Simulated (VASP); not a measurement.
A run of VASP 6.6.1:

File INCAR:

```
PREC = Accurate
ENCUT = 520
EDIFF = 1E-6
ISMEAR = 0
SIGMA = 0.05
LREAL = False
LASPH = True
NELM = 100
ALGO = Normal
ISIF = 2
LWAVE = False
LCHARG = False
GGA = PE
IVDW = 12
NBANDS = 17
```

The input KPOINTS:

```
Automatic mesh
0
Gamma
  8 8 8
```

The input POSCAR:

```
TlCl
1.0
    3.8785029133      0.0000000000      0.0000000000
    0.0000000000      3.8785029133      0.0000000000
    0.0000000000      0.0000000000      3.9176797104
Tl Cl
1 1
Direct
    0.0000000000      0.0000000000      0.0000000000
    0.5000000000      0.5000000000      0.5000000000
```

Potentials or basis: VASP PAW PBE potentials, release 64 (Tl_d, Cl).

Run with:

```sh
$ cat potpaw_PBE.64/Tl_d/POTCAR potpaw_PBE.64/Cl/POTCAR > POTCAR
$ mpirun -np 1 vasp_std > vasp.out
```

Hardware: 1 thread of AMD EPYC 7R13 Processor (Zen 3) (shared host).

Q: Estimate the wall time of this run.

A: Wall time 49 s on 1 thread of AMD EPYC 7R13 Processor (Zen 3), on a shared host, peak memory 0.19 GiB. Counts: scf iterations 12, k points 75.
